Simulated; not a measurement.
# MgSe (P6_3mc): the size of the finite step

```
CELL_PARAMETERS angstrom
4.21950 0.00000 0.00000
-2.10975 3.65419 0.00000
0.00000 0.00000 6.78470
ATOMIC_POSITIONS crystal
Mg 0.66667 0.33333 0.49766
Mg 0.33333 0.66667 0.99766
Se 0.66667 0.33333 0.87734
Se 0.33333 0.66667 0.37734
```

Computed, not measured; unless marked otherwise by PBEsol, PAW on the program's default frozen-core files (fitted under PBE), scalar-relativistic. k mesh 6×6×4, strains of ±0.008, fixed occupations, cutoff 420 eV. The cell was relaxed by PAW under this functional. The structure is one entry of a database and needn't be the stable phase.

Question: Elastic constants come from stresses at strains of ±0.008 (two-point stencil): C11 = 68.8, C12 = 40.6, C13 = 35.3, C33 = 67.7, C44 = 13.7 GPa. What does an amplitude of 0.04 give?

Answer: C11 = 69.0, C12 = 40.6, C13 = 35.5, C33 = 66.5, C44 = 13.7 GPa. A large step picks up anharmonic terms.

Caveats: frozen-core PAW files fitted under PBE, their cores solved anew for the functional of the run; constants at zero field, no piezoelectric stiffening.

Of two timed runs behind this (PBEsol elastic-constant; inputs of 4 atoms), the shorter needed 2.2 min of wall time and the longer 3.1 min, on 2 threads of Arm Neoverse V2. The hosts were shared, so the times are rough. The program was a development build.
